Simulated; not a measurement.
Runs of the program on ScAs. It takes space group Fm-3m (No. 225, cubic). The conventional cell has a = 5.464 Å, b = 5.464 Å, c = 5.464 Å, α = 90.00°, β = 90.00°, γ = 90.00°. Around As (site symmetry m-3m) lie 6 Sc at 2.73 Å. Sc (site symmetry m-3m) is surrounded by 6 As at 2.73 Å.

| task | level | spin | cell | k mesh | points for each segment of the path | mesh quality | gap on the mesh (eV) | pressure (GPa) | relaxed volume (Å³/atom) |
| --- | --- | --- | --- | --- | --- | --- | --- | --- | --- |
| band structure | PBEsol | off | as given | 8 × 8 × 8 | 14 | not flagged | none | -2.5 | - |
| band structure | LDA | off | as given | 8 × 8 × 8 | 14 | not flagged | none | -5.3 | - |
| band structure | HSE06 | off | as given | 4 × 4 × 4 | 4 | coarse | none | (a) | - |
| relaxation of cell and atoms | HSE06 | off | relaxed | 4 × 4 × 4 | - | coarse | none | 0.0 | (b) |
| relaxation of cell and atoms | LDA | off | relaxed | 8 × 8 × 8 | - | not flagged | - | 0.0 | 19.20 |
| relaxation of cell and atoms | PBEsol | off | relaxed | 8 × 8 × 8 | - | not flagged | none | 0.0 | 19.81 |
| band structure | LDA | SOC, no magnetisation | as given | 6 × 6 × 6 | 14 | not flagged | none | -5.3 | - |

Alike in all rows: potentials or basis built-in PAW; cutoff (eV) 420; smearing fermi-dirac 0.05 eV.

Fill in the values left out.

(a) 0.1; (b) 20.42.

Caveats: some runs use coarse meshes; the PAW data sets come from PBE, with cores solved anew for the run's functional, which leaves a small shift of forces and pressure; the plane-wave basis is chosen anew once the cell has moved, so the energies of steps on either side of that aren't comparable (some runs); the thresholds are loose for stress (some runs).

A k mesh can miss the band edges, and rows without SOC leave out spin-orbit coupling on As.

A gap of «none» marks a metal or a gap under the smearing width.

Runs at the PBE level aren't shown here.

Wall-clock times with 2 atoms in the input: PBEsol band structure, 0.9 s; LDA band structure, 1.2 s; LDA cell relaxation, 1.6 s; PBEsol cell relaxation, 1.8 s; LDA band structure with spin-orbit coupling, 4.5 s; HSE06 cell relaxation, 18 s; HSE06 band structure, 51 s. They ran on 2 threads of Intel Xeon 6975P-C (Granite Rapids). Launch command: `dft run input.yaml --threads 2 --pin off --max-ram 5632MiB --backend cpu --events-out ev --progress --plain --runs-dir out`. The times give a sense of scale, and aren't a controlled comparison. The hosts were shared, so the times are rough. The program was a development build.
